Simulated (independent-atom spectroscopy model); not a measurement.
## Data sheet for LiInW₂O₈ from an independent-atom model

Density 7.013 g/cm³ (from a DFT-relaxed cell); formula mass 618 g/mol; mass fractions Li 1.1 %, In 18.6 %, W 59.6 %, O 20.7 %.

**Electron-excited X-ray lines.** Simulated for a thin foil from relativistic binary-encounter-Bethe cross sections with tabulated yields, Coster-Kronig feeding and branching; no absorption or detector response. Only a fixed set of main lines is modelled (Kα, Kβ; from Sc Lℓ, Lη, Lα, Lβ1-4,6,15, Lγ1-3; from Gd Mα and Mβ, which are rough), and Siegbahn partners within 80 eV are merged at their weighted mean. Lines under 0.5 % are left out.

Conditions: 80 keV beam, spectrum up to 20 keV.

Peaks as energy (keV) (assignment, relative intensity): 0.525 (O Kα1,2, 100.0), 1.773 (W Mα1,2, 76.0), 1.834 (W Mβ, 23.9), 2.905 (In Lℓ, 0.83), 3.286 (In Lα1,2, 22.2), 3.487 (In Lβ1, 8.7), 3.559 (In Lβ3,4, 2.2), 3.714 (In Lβ2,15, 2.4), 3.922 (In Lγ1, 0.97), 7.387 (W Lℓ, 1.7), 8.391 (W Lα1,2, 36.4), 9.525 (W Lβ4, 2.4), 9.672 (W Lβ1, 15.9), 9.819 (W Lβ3, 3.0), 9.960 (W Lβ2,15, 6.5), 11.285 (W Lγ1, 3.0), 11.646 (W Lγ2,3, 1.4).

**X-ray optical constants.** With n = 1 − δ + iβ, δ and β are computed by summing Henke factors over the formula unit; they are rough near edges. The attenuation length counts photoabsorption alone, and no critical angle is given where β exceeds 0.3 δ.

| hν (eV) | δ | β | attenuation length (μm) | critical angle (°) |
| --- | --- | --- | --- | --- |
| 327 | 5.077e-03 | 2.497e-03 | 0.121 | – |
| 676.8 | 1.667e-03 | 1.028e-03 | 0.142 | – |
| 929.7 | 1.074e-03 | 4.151e-04 | 0.256 | – |
| 1180 | 6.940e-04 | 1.944e-04 | 0.430 | 2.13 |
| 1253.6 | 6.158e-04 | 1.599e-04 | 0.492 | 2.01 |
| 1486.7 | 4.300e-04 | 9.142e-05 | 0.726 | 1.68 |
| 2984.3 | 1.277e-04 | 3.081e-05 | 1.07 | 0.916 |
| 7000 | 2.465e-05 | 2.021e-06 | 6.98 | 0.402 |
| 12398.4 | 7.774e-06 | 7.898e-07 | 10.1 | 0.226 |
| 13400 | 6.768e-06 | 5.989e-07 | 12.3 | 0.211 |

The total electron density is 1.81 per Å³.

**Core-loss edges.** Calculated core-loss signals from Born partial cross sections, each subshell integrated from its own tabulated edge; fine structure, white lines and giant resonances are missing. Listed are K, p, d and f edges from 35 to 3200 eV; where a pair is split by more than 0.35 of the window only the lower edge is given, and overlap of windows is ignored.

Conditions: 80 keV beam, collection semi-angle 20 mrad, window 100 eV.

| edge (eV) | assignment | relative intensity | cross section (b) |
| --- | --- | --- | --- |
| 37 | W O2,3 | 100.0 | 249000 |
| 55 | Li K | 23.6 | 117000 |
| 74 | In N2,3 | 10.1 | 50400 |
| 244 | W N4,5 | 2.5 | 6140 |
| 424 | W N3 | 0.66 | 1650 |
| 444 | In M4,5 | 3.5 | 17300 |
| 532 | O K | 3.6 | 2230 |
| 665 | In M3 | 0.25 | 1250 |
| 1809 | W M5 | 0.11 | 284 |
| 2281 | W M3 | 0.020 | 50.9 |

**Photoelectron survey.** Simulated survey. Each area is atoms × Dirac-Hartree-Slater cross section × dipole angular factor (unpolarised light) × TPP-2M mean free path, with flat transmission and tabulated elemental binding energies, so there are no chemical shifts. The TPP-2M gap parameter is set to 0, which shortens the paths if the solid is an insulator. Listed are full shells bound by more than 14 eV, with kinetic energy above 150 eV and area above 1 % of the strongest (a doublet is listed only if both partners pass the cuts on binding and kinetic energy, and then whole if its stronger partner passes 1 %); Auger lines and the 2s levels of N, O and F are left out, and shallow levels are bands in real solids.

Conditions: photon energy 1486.7 eV, 90° between source and analyser.

Peaks as binding energy (eV) (assignment, relative intensity): 16.9 (In 4d5/2, 7.0), 17.7 (In 4d3/2, 4.9), 31.4 (W 4f7/2, 53.9), 33.6 (W 4f5/2, 42.5), 36.8 (W 5p3/2, 8.9), 45.3 (W 5p1/2, 4.0), 73.5 (In 4p, 13.4), 75.6 (W 5s, 4.3), 122.9 (In 4s, 4.2), 243.5 (W 4d5/2, 88.8), 255.9 (W 4d3/2, 60.2), 423.6 (W 4p3/2, 44.5), 443.9 (In 3d5/2, 52.2), 451.4 (In 3d3/2, 35.9), 490.4 (W 4p1/2, 17.2), 532.0 (O 1s, 100.0), 594.1 (W 4s, 14.8), 665.3 (In 3p3/2, 32.3), 703.2 (In 3p1/2, 15.3), 827.2 (In 3s, 10.6).
